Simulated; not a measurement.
## TaC under changes of volume

One of the cells (10.985 Å³/atom); the others are scaled copies at fixed shape and fractional positions:

```
CELL_PARAMETERS angstrom
0.00000 2.22300 2.22300
2.22300 0.00000 2.22300
2.22300 2.22300 0.00000
ATOMIC_POSITIONS crystal
Ta 0.00000 0.00000 0.00000
C 0.50000 0.50000 0.50000
```

```yaml
Program: an electronic-structure code
Functional: PBE0
Potentials_or_basis: built-in PAW
Cutoff: "420 eV (not typed: the program's choice for these potentials)"
k_mesh: 6 × 6 × 6
Occupations: fermi-dirac, width 0.05 eV
Spin: no spin polarisation
```

```tsv
volume (Å³/atom)	energy over the lowest point (meV/atom)	pressure (GPa)
10.326	?	?
10.546	22.07	16.2
10.766	5.69	7.9
10.985	0.00	0.5
11.205	4.09	-6.2
11.425	16.84	-12.3
11.645	37.59	-17.8
```

Task: What does the run at 10.326 Å³/atom give?

Result: Energy over the lowest point 50.41 meV/atom; pressure 25.3 GPa.

Worked out: A Birch-Murnaghan fit of order 3 (a polynomial in V^(-2/3)) to the other rows has its minimum at 11.00 Å³/atom with B0 = V·E''(V) = 351 GPa and B' = 4.1. It gives 50.39 meV/atom at 10.326 Å³/atom, against the run's 50.41, and -dE/dV = 25.3 GPa, against 25.3.

Energies are extrapolated to zero smearing.

Caveats: all runs use coarse meshes; the PAW data sets come from PBE, with cores solved anew for the run's functional, which leaves a small shift of forces and pressure; the thresholds are loose for stress.

Cost: 7 timed runs behind this (PBE0 single point; inputs of 2 atoms) needed 7.7 to 9.2 s of wall time each (median 8.2 s), on one NVIDIA H100 GPU, with 2 threads of AMD EPYC 7R13 (Zen 3). The hosts were shared, so the times are rough. The program was a development build.
